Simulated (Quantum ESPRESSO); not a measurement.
## HCl under changes of volume

One of the cells (19.207 Å³/atom); the others are scaled copies at fixed shape and fractional positions:

```
CELL_PARAMETERS angstrom
0.00000 2.67500 2.85500
2.51500 0.00000 2.85500
2.51500 2.67500 0.00000
ATOMIC_POSITIONS crystal
Cl 0.50000 0.50000 0.50000
H 0.00000 0.00000 0.00000
```

| Quantity | Value |
| --- | --- |
| Program | Quantum ESPRESSO 7.5 |
| Functional | PBE |
| Potentials or basis | SSSP 1.3 efficiency PBE |
| Cutoff | 816 eV |
| Density cutoff | 6531 eV |
| k mesh | 9 × 9 × 9 |
| Occupations | fermi-dirac, width 0.05 eV |
| Spin | no spin polarisation |

```csv
volume (Å³/atom),energy over the lowest point (meV/atom),pressure (GPa)
18.055,0.00,-9.3
18.439,22.25,-9.3
18.823,?,?
19.207,66.54,-9.2
19.592,88.51,-9.1
19.976,110.30,-9.1
20.360,131.90,-9.0
```

Task: What does the run at 18.823 Å³/atom give?

Result: Energy over the lowest point 44.44 meV/atom; pressure -9.2 GPa.

Worked out: A Birch-Murnaghan fit of order 3 (a polynomial in V^(-2/3)) to the other rows has no minimum within the range. It gives 44.45 meV/atom at 18.823 Å³/atom, against the run's 44.44, and -dE/dV = -9.2 GPa, against -9.2.

Energies are extrapolated to zero smearing.

Run times: 7 timed runs behind this (PBE single point; inputs of 2 atoms) needed 42 to 50 s of wall time each (median 47 s), on one thread of Arm Neoverse V1. Launch command: `OMP_NUM_THREADS=1 pw.x -in pw.in > pw.out`. The hosts were shared with other jobs.
